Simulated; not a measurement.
# TlI (Pm-3m), two-dimensional strain map

The calculation used DFT LDA, scalar-relativistic, plane waves, PAW. Cutoff 420 eV, Γ-centred 6×6×6 k-points, Gaussian smearing of 0.05 eV. Spin–orbit coupling is left out, which can shift energies with elements as heavy as these. No spin polarisation. Energies are free energies at this smearing, counted from the undisturbed cell; pressure is positive in compression.

Zero of the scan (as given, not relaxed at this level; it stands at -2.1 GPa, and it needn't be the usual structure):

```yaml
crystal:
  lattice:
    - [4.19800, 0.00000, 0.00000]
    - [0.00000, 4.19800, 0.00000]
    - [0.00000, 0.00000, 4.19800]
  atoms:
    - { symbol: Tl, position: [0.00000, 0.00000, 0.00000] }
    - { symbol: I, position: [0.50000, 0.50000, 0.50000] }
```

The cell is strained by p along both x and y and by q along z, fractional coordinates fixed. Points are written (p, q).

p was sampled at -0.080, -0.040, 0.000, 0.040, 0.080 and q at -0.080, -0.040, 0.000, 0.040, 0.080.

**Question.** Where on the computed points is the energy highest, and how high?

**Answer.** At (0.080, 0.080): 201.3 meV/atom.

**Question.** Away from (0, 0), which computed point is lowest?

**Answer.** (-0.040, -0.040): -23.3 meV/atom.

The map, in meV/atom:

```csv
p \ q,-0.080,-0.040,0.000,0.040,0.080
-0.080,56.0,18.6,3.0,5.2,22.2
-0.040,-7.0,-23.3,-21.5,-5.2,22.8
0.000,-10.6,-13.2,0.0,25.3,60.1
0.040,27.8,33.6,53.5,83.9,122.4
0.080,95.4,105.6,129.0,161.7,201.3
```

Cost: 25 of the runs behind this (LDA single point; inputs of 2 atoms) needed 1.2 to 3.9 s of wall time each (median 2.1 s), on one thread of virtual AMD Turin (Zen 5). Launch command: `dft run input.yaml --threads 1 --pin off --max-ram 2560MiB --backend cpu --events-out ev --progress --plain --runs-dir out`. The hosts were shared with other jobs. The program was a development build.
